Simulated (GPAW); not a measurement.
# HgS (F-43m) in GPAW: settings compared, part 2 of 2

GPAW 26.7.0.

## Step 3: Single point, PBE

Contents of run.py:

```python
from ase import Atoms
from ase.dft.bandgap import bandgap
from ase.io import write
from ase.units import GPa
from gpaw import GPAW, PW

atoms = Atoms(['Hg', 'S'],
              cell=[[0.0, 2.92585, 2.92585],
                    [2.92585, 0.0, 2.92585],
                    [2.92585, 2.92585, 0.0]],
              scaled_positions=[[0.0, 0.0, 0.0],
                                [0.75, 0.75, 0.75]],
              pbc=True)

calc = GPAW(mode=PW(600),
            xc='PBE',
            kpts={'size': (8, 8, 8), 'gamma': True},
            occupations={'name': 'methfessel-paxton', 'order': 0, 'width': 0.012},
            nbands=18,
            convergence={'density': 1e-05, 'energy': 1e-05},
            maxiter=150,
            txt='gpaw.txt')
atoms.calc = calc
energy = atoms.get_potential_energy()
forces = atoms.get_forces()
stress = atoms.get_stress()
calc.write('gs.gpw')
write('result.traj', atoms)
print(f'Energy: {energy:.6f} eV')
print('Forces (eV/A):')
print(forces.round(4))
print('Stress (GPa):', (stress / GPa).round(3))
print('Fermi level:', round(calc.get_fermi_level(), 4), 'eV')
print(f'Gap: {bandgap(calc)[0]:.4f} eV, direct: {bandgap(calc, direct=True)[0]:.4f} eV')
```

Potentials or basis: GPAW PAW data sets (gpaw-data 1.2.1), pw.

Run with:

```
> OMP_NUM_THREADS=1 python run.py
```

gpaw.txt:

```text
__  _  _
 | _ |_)|_||  |
 |__||  | ||/\| - 26.7.0

Input parameters:
  mode=PW(ecut=600.0),
  convergence={'density': 1e-05, 'energy': 1e-05},
  kpts=MonkhorstPack(size=(8, 8, 8), gamma=True),
  maxiter=150,
  nbands=18,
  occupations=Occupations(name='methfessel-paxton', order=0, width=0.012),
  xc=XC(name='PBE')

Diagonalizing LCAO Hamiltonian
Converting LCAO to pw mode

                     S

       Hg

Atoms  # Å, Bohr magnetons
|   | symbol |        x |        y |        z |    initial magnetic moments |
|---|--------|----------|----------|----------|-----------------------------|
| 0 |     Hg | 0.000000 | 0.000000 | 0.000000 | ( 0.0000,  0.0000,  0.0000) |
| 1 |      S | 4.388775 | 4.388775 | 4.388775 | ( 0.0000,  0.0000,  0.0000) |

Unit cell  # Å
| periodic |        x |        y |        z |  lengths |    angles |
|----------|----------|----------|----------|----------|-----------|
|      yes | 0.000000 | 2.925850 | 2.925850 | 4.137777 | 60.000000 |
|      yes | 2.925850 | 0.000000 | 2.925850 | 4.137777 | 60.000000 |
|      yes | 2.925850 | 2.925850 | 0.000000 | 4.137777 | 60.000000 |

Number of symmetries: 24
Symmetry operations  # r_c * U_cc + t_c -> r_c
|    | kind |            matrix            |
|----|------|------------------------------|
|  0 |  E   |  1, 0, 0,  0, 1, 0,  0, 0, 1 |
|  1 |  σ   |  1, 0, 0,  0, 0, 1,  0, 1, 0 |
|  2 |  σ   |  1, 0,-1,  0, 1,-1,  0, 0,-1 |
|  3 |  C3  |  1, 0,-1,  0, 0,-1,  0, 1,-1 |
|  4 |  C3  |  1,-1, 0,  0,-1, 1,  0,-1, 0 |
|  5 |  σ   |  1,-1, 0,  0,-1, 0,  0,-1, 1 |
|  6 |  σ   |  0, 1, 0,  1, 0, 0,  0, 0, 1 |
|  7 |  C3  |  0, 1, 0,  0, 0, 1,  1, 0, 0 |
|  8 |  C2  |  0, 1,-1,  1, 0,-1,  0, 0,-1 |
|  9 |  S4  |  0, 1,-1,  0, 0,-1,  1, 0,-1 |
| 10 |  C3  |  0, 0, 1,  1, 0, 0,  0, 1, 0 |
| 11 |  σ   |  0, 0, 1,  0, 1, 0,  1, 0, 0 |
| 12 |  S4  |  0, 0,-1,  1, 0,-1,  0, 1,-1 |
| 13 |  C3  |  0, 0,-1,  0, 1,-1,  1, 0,-1 |
| 14 |  S4  |  0,-1, 1,  1,-1, 0,  0,-1, 0 |
| 15 |  C2  |  0,-1, 1,  0,-1, 0,  1,-1, 0 |
| 16 |  C3  |  0,-1, 0,  1,-1, 0,  0,-1, 1 |
| 17 |  S4  |  0,-1, 0,  0,-1, 1,  1,-1, 0 |
| 18 |  S4  | -1, 1, 0, -1, 0, 1, -1, 0, 0 |
| 19 |  C3  | -1, 1, 0, -1, 0, 0, -1, 0, 1 |
| 20 |  C3  | -1, 0, 1, -1, 1, 0, -1, 0, 0 |
| 21 |  S4  | -1, 0, 1, -1, 0, 0, -1, 1, 0 |
| 22 |  σ   | -1, 0, 0, -1, 1, 0, -1, 0, 1 |
| 23 |  C2  | -1, 0, 0, -1, 0, 1, -1, 1, 0 |

BZ-sampling:
  Number of BZ points: 512
  Number of IBZ points: 29

  Monkhorst-Pack size: [8, 8, 8]
  Monkhorst-Pack shift: [0.0625, 0.0625, 0.0625]

K-points  # in reciprocal-cell coordinates
|     |                                coordinates |     weight |
[... 69 lines left out ...]
    compensation charges:
      type: gauss
      rc: 0.24  # [Å]
      lmax: 2
    cutoffs:
      filter: 1.77  # [Å]
      core: 1.66  # [Å]
    projectors
    | kind |    occ | energy [eV] | rcut [Å] |
    |------|--------|-------------|----------|
    |   3s |  2.000 |     -17.254 |    0.974 |
    |   3p |  4.000 |      -7.008 |    0.979 |
    |    s |        |       9.957 |    0.974 |
    |    p |        |      20.203 |    0.979 |
    |    d |        |       0.000 |    0.900 |

    Using partial waves for S as LCAO basis

Reference energy: -544013.398625  # eV

eigensolver:
  PPCG
  Converge bands: occupied
  niter=2

density mixing:
  MSR1-Mixer
  Pratt-step length: 0.05
  Maximum mixing coefficient: 0.75
  Old densities: 10
  SVD Regularization: 0.005
  Good broyden scale: 1.0
  Trust region scale: 1.0
  Backstep threshold: 4.0
  History deletion threshold: 6.0
  Fourier metric: weight=20.0, sigma=0.015

occupation numbers:
  Methfessel-Paxton:
    width: 0.0120  # eV
    order: 0

poisson solver:
  ecut: 4800.0  # eV

xc functional:
  name: PBE with 2 nearest neighbor stencil

convergence criteria:
[... 6 lines left out ...]
|iter     | |      energy | eigst |  dens |
|---------|-|-------------|-------|-------|
|iter:   1| |   -5.630472 | -0.07 |       |
|iter:   2| |   -5.545337 | -1.92 | -1.29 |
|iter:   3| |   -5.292052 | -1.58 | -1.34 |
|iter:   4| |   -5.305636 | -2.54 | -1.87 |
|iter:   5| |   -5.312072 | -3.11 | -2.24 |
|iter:   6| |   -5.312729 | -4.30 | -3.02 |
|iter:   7| |   -5.312823 | -4.91 | -3.57 |
|iter:   8| |   -5.312824c| -6.57 | -4.24 |
|iter:   9| |   -5.312824c| -7.43c| -4.90 |
|iter:  10| |   -5.312824c| -7.99c| -5.76c|

Converged in 10 steps
Energy contributions relative to reference atoms: (reference = -544013.398625)

Energy contributions:
  Kinetic:          33.623212
  Coulomb:         -28.031368
  Zero:             -2.111727
  External:          0.000000
  Xc:               -8.792923
  Entropy:          -0.000036
  Spinorbit:         0.000000
  ----------------------------
  Free energy:      -5.312843
  Extrapolated:     -5.312824

dipole moment: (-17.277472, -17.277472, -17.277472)  # |e|*Ang

Fermi level: 4.412
Eigenvalues  # (at kpt = [0.000, 0.000, 0.000])
| band index |      eig [eV] | occ [0-2] |
|------------|---------------|-----------|
|          0 |       -58.388 |     2.000 |
|        ... |               |           |
|          5 |        -2.788 |     2.000 |
|          6 |        -2.788 |     2.000 |
|          7 |        -1.907 |     2.000 |
|          8 |        -1.907 |     2.000 |
|          9 |         4.061 |     2.000 |
|         10 |         4.408 |     1.333 |
|         11 |         4.408 |     1.333 |
|         12 |         4.408 |     1.333 |
|         13 |        10.423 |     0.000 |
|         14 |        10.423 |     0.000 |
|         15 |        10.423 |     0.000 |
|         16 |        14.507 |     0.000 |
|         17 |        15.852 |     0.000 |

No gap
No difference between direct/indirect transitions

Forces  # eV/Ang
|       x |       y |        z |
|---------|---------|----------|
| 0.00000 | 0.00000 | -0.00000 |  # Hg   0
| 0.00000 | 0.00000 |  0.00000 |  # S    1

Stress tensor  # eV/Ang^3
|         x |         y |         z |
|-----------|-----------|-----------|
| -0.029909 | -0.000000 | -0.000000 |
| -0.000000 | -0.029909 |  0.000000 |
| -0.000000 |  0.000000 | -0.029909 |

# Writing to gs.gpw (mode='')
```

stdout:

```text
Energy: -5.312824 eV
Forces (eV/A):
[[ 0.  0. -0.]
 [ 0.  0.  0.]]
Stress (GPa): [-4.792 -4.792 -4.792  0.    -0.    -0.   ]
Fermi level: 4.4121 eV
Gap: 0.0000 eV, direct: 0.0000 eV
```

Hardware: 1 thread of Arm Neoverse V1, shared host.

Results:

```yaml
Free_energy: -5.3128 eV
Pressure: 4.8 GPa
Band_gap_on_the_k_mesh: none (metal or under the smearing width)
```

## Step 4: Single point, PBE

Contents of run.py:

```python
from ase.dft.bandgap import bandgap
from ase.io import read, write
from ase.units import GPa
from gpaw import GPAW, PW

atoms = read('POSCAR')

calc = GPAW(mode=PW(600),
            xc='PBE',
            kpts={'size': (8, 8, 8), 'gamma': True},
            occupations={'name': 'methfessel-paxton', 'order': 0, 'width': 0.013000000000000001},
            nbands=18,
            convergence={'density': 1e-05, 'energy': 1e-05},
            maxiter=150,
            txt='gpaw.txt')
atoms.calc = calc
energy = atoms.get_potential_energy()
forces = atoms.get_forces()
stress = atoms.get_stress()
calc.write('gs.gpw')
write('result.traj', atoms)
print(f'Energy: {energy:.6f} eV')
print('Forces (eV/A):')
print(forces.round(4))
print('Stress (GPa):', (stress / GPa).round(3))
print('Fermi level:', round(calc.get_fermi_level(), 4), 'eV')
print(f'Gap: {bandgap(calc)[0]:.4f} eV, direct: {bandgap(calc, direct=True)[0]:.4f} eV')
```

Contents of POSCAR:

```
HgS
1.0
    0.0000000000      2.9258500000      2.9258500000
    2.9258500000      0.0000000000      2.9258500000
    2.9258500000      2.9258500000      0.0000000000
Hg S
1 1
Direct
    0.0000000000      0.0000000000      0.0000000000
    0.7500000000      0.7500000000      0.7500000000
```

Run with:

```
> OMP_NUM_THREADS=1 python run.py
```

Hardware: 1 thread of Arm Neoverse V1, shared host.

Results (log left out):

```yaml
Free_energy: -5.3128 eV
Pressure: 4.8 GPa
Band_gap_on_the_k_mesh: none (metal or under the smearing width)
```

Levels at points of the mesh, in eV from the Fermi level:
```
           k point  band 10  band 11  band 12  band 13  band 14
(0.00, 0.00, 0.00)    -0.35     0.00     0.00     0.00     6.01
(0.50, 0.50, 0.00)    -4.83    -2.34    -2.34     3.33     3.42
(0.50, 0.50, 0.50)    -5.47    -0.98    -0.98     1.69     6.75
```

## Step 5: Single point, PBE

Changes to run.py since step 4:

```diff
@@ -2,6 +2,7 @@
 from ase.io import read, write
-from ase.units import GPa
+from ase.units import Bohr, GPa
 from gpaw import GPAW, PW
+from gpaw.elf import elf_from_dft_calculation
 
-atoms = read('POSCAR')
+atoms = read('HgS.xyz')
 
@@ -10,3 +11,3 @@
             kpts={'size': (8, 8, 8), 'gamma': True},
-            occupations={'name': 'methfessel-paxton', 'order': 0, 'width': 0.013000000000000001},
+            occupations={'name': 'methfessel-paxton', 'order': 0, 'width': 0.014},
             nbands=18,
@@ -27 +28,6 @@
 print(f'Gap: {bandgap(calc)[0]:.4f} eV, direct: {bandgap(calc, direct=True)[0]:.4f} eV')
+
+# fields on the real-space grid
+write('density.cube', atoms, data=calc.get_pseudo_density() * Bohr**3)
+write('potential.cube', atoms, data=calc.get_electrostatic_potential())
+write('elf.cube', atoms, data=elf_from_dft_calculation(calc).data)
```

Contents of HgS.xyz:

```xyz
2
Lattice="0.0000000000 2.9258500000 2.9258500000 2.9258500000 0.0000000000 2.9258500000 2.9258500000 2.9258500000 0.0000000000" Properties=species:S:1:pos:R:3 pbc="T T T"
Hg     0.0000000000      0.0000000000      0.0000000000
S      4.3887750000      4.3887750000      4.3887750000
```

Potentials or basis: GPAW PAW data sets (gpaw-data 1.2.1), pw.

Run with:

```
> OMP_NUM_THREADS=1 python run.py
```

gpaw.txt:

```text
__  _  _
 | _ |_)|_||  |
 |__||  | ||/\| - 26.7.0

Input parameters:
  mode=PW(ecut=600.0),
  convergence={'density': 1e-05, 'energy': 1e-05},
  kpts=MonkhorstPack(size=(8, 8, 8), gamma=True),
  maxiter=150,
  nbands=18,
  occupations=Occupations(name='methfessel-paxton', order=0, width=0.014),
  xc=XC(name='PBE')

Diagonalizing LCAO Hamiltonian
Converting LCAO to pw mode

                     S

       Hg

Atoms  # Å, Bohr magnetons
|   | symbol |        x |        y |        z |    initial magnetic moments |
|---|--------|----------|----------|----------|-----------------------------|
| 0 |     Hg | 0.000000 | 0.000000 | 0.000000 | ( 0.0000,  0.0000,  0.0000) |
| 1 |      S | 4.388775 | 4.388775 | 4.388775 | ( 0.0000,  0.0000,  0.0000) |

Unit cell  # Å
| periodic |        x |        y |        z |  lengths |    angles |
|----------|----------|----------|----------|----------|-----------|
|      yes | 0.000000 | 2.925850 | 2.925850 | 4.137777 | 60.000000 |
|      yes | 2.925850 | 0.000000 | 2.925850 | 4.137777 | 60.000000 |
|      yes | 2.925850 | 2.925850 | 0.000000 | 4.137777 | 60.000000 |

Number of symmetries: 24
Symmetry operations  # r_c * U_cc + t_c -> r_c
|    | kind |            matrix            |
|----|------|------------------------------|
|  0 |  E   |  1, 0, 0,  0, 1, 0,  0, 0, 1 |
|  1 |  σ   |  1, 0, 0,  0, 0, 1,  0, 1, 0 |
|  2 |  σ   |  1, 0,-1,  0, 1,-1,  0, 0,-1 |
|  3 |  C3  |  1, 0,-1,  0, 0,-1,  0, 1,-1 |
|  4 |  C3  |  1,-1, 0,  0,-1, 1,  0,-1, 0 |
|  5 |  σ   |  1,-1, 0,  0,-1, 0,  0,-1, 1 |
|  6 |  σ   |  0, 1, 0,  1, 0, 0,  0, 0, 1 |
|  7 |  C3  |  0, 1, 0,  0, 0, 1,  1, 0, 0 |
|  8 |  C2  |  0, 1,-1,  1, 0,-1,  0, 0,-1 |
[... 151 lines left out ...]
|iter:   1| |   -5.630475 | -0.07 |       |
|iter:   2| |   -5.545340 | -1.92 | -1.29 |
|iter:   3| |   -5.292056 | -1.58 | -1.34 |
|iter:   4| |   -5.305639 | -2.54 | -1.87 |
|iter:   5| |   -5.312075 | -3.11 | -2.24 |
|iter:   6| |   -5.312732 | -4.30 | -3.02 |
|iter:   7| |   -5.312826 | -4.91 | -3.57 |
|iter:   8| |   -5.312827c| -6.57 | -4.24 |
|iter:   9| |   -5.312828c| -7.43c| -4.90 |
|iter:  10| |   -5.312828c| -7.99c| -5.76c|

Converged in 10 steps
Energy contributions relative to reference atoms: (reference = -544013.398625)

Energy contributions:
  Kinetic:          33.623212
  Coulomb:         -28.031368
  Zero:             -2.111727
  External:          0.000000
  Xc:               -8.792923
  Entropy:          -0.000042
  Spinorbit:         0.000000
  ----------------------------
  Free energy:      -5.312849
  Extrapolated:     -5.312828

dipole moment: (-17.277472, -17.277472, -17.277472)  # |e|*Ang

Fermi level: 4.413
Eigenvalues  # (at kpt = [0.000, 0.000, 0.000])
| band index |      eig [eV] | occ [0-2] |
|------------|---------------|-----------|
|          0 |       -58.388 |     2.000 |
|        ... |               |           |
|          5 |        -2.788 |     2.000 |
|          6 |        -2.788 |     2.000 |
|          7 |        -1.907 |     2.000 |
|          8 |        -1.907 |     2.000 |
|          9 |         4.061 |     2.000 |
|         10 |         4.408 |     1.333 |
|         11 |         4.408 |     1.333 |
|         12 |         4.408 |     1.333 |
|         13 |        10.423 |     0.000 |
|         14 |        10.423 |     0.000 |
|         15 |        10.423 |     0.000 |
|         16 |        14.507 |     0.000 |
|         17 |        15.852 |     0.000 |

No gap
No difference between direct/indirect transitions

Forces  # eV/Ang
|        x |        y |        z |
|----------|----------|----------|
|  0.00000 |  0.00000 | -0.00000 |  # Hg   0
| -0.00000 | -0.00000 | -0.00000 |  # S    1

Stress tensor  # eV/Ang^3
|         x |         y |         z |
|-----------|-----------|-----------|
| -0.029909 | -0.000000 | -0.000000 |
| -0.000000 | -0.029909 |  0.000000 |
| -0.000000 |  0.000000 | -0.029909 |

# Writing to gs.gpw (mode='')
```

stdout:

```text
Energy: -5.312828 eV
Forces (eV/A):
[[ 0.  0. -0.]
 [-0. -0. -0.]]
Stress (GPa): [-4.792 -4.792 -4.792  0.    -0.    -0.   ]
Fermi level: 4.4127 eV
Gap: 0.0000 eV, direct: 0.0000 eV
```

Results:

```
Free energy            : -5.3128 eV
Pressure               : 4.8 GPa
Band gap on the k mesh : none (metal or under the smearing width)
```

Levels at points of the mesh, in eV from the Fermi level:
```csv
k point,band 10,band 11,band 12,band 13,band 14
"(0.00, 0.00, 0.00)",-0.35,0.00,0.00,0.00,6.01
"(0.50, 0.50, 0.00)",-4.83,-2.34,-2.34,3.33,3.42
"(0.50, 0.50, 0.50)",-5.47,-0.98,-0.98,1.69,6.75
```

Spin-orbit coupling is left out, which matters for the levels of Hg.

## Step 6: Summary

```csv
task,level,potentials or basis,cell,smearing,eigensolver,optimizer,fmax,max steps,convergence,gap on the mesh (eV),pressure (GPa)
relaxation of cell and atoms,BLYP,"PAW data sets generated in the run's folder for this functional, pw",relaxed,fermi-dirac 0.05 eV,davidson,LBFGS,0.02 eV/Å,100,density=1e-05 forces=0.0001,none,0.0
single point,PBE,"GPAW PAW data sets (gpaw-data 1.2.1), pw",as given,gaussian 0.012 eV,-,-,-,-,-,none,4.8
single point,PBE,"GPAW PAW data sets (gpaw-data 1.2.1), pw",as given,gaussian 0.013 eV,-,-,-,-,-,none,4.8
single point,PBE,"GPAW PAW data sets (gpaw-data 1.2.1), pw",as given,gaussian 0.014 eV,-,-,-,-,-,none,4.8
```

Alike in all rows: no spin polarisation; k mesh 8 × 8 × 8; cutoff (eV) 600.

Caveats: the real-space grid changes only in steps as the cell moves (some runs).

Absolute energies hang on the potentials; compare differences alone.
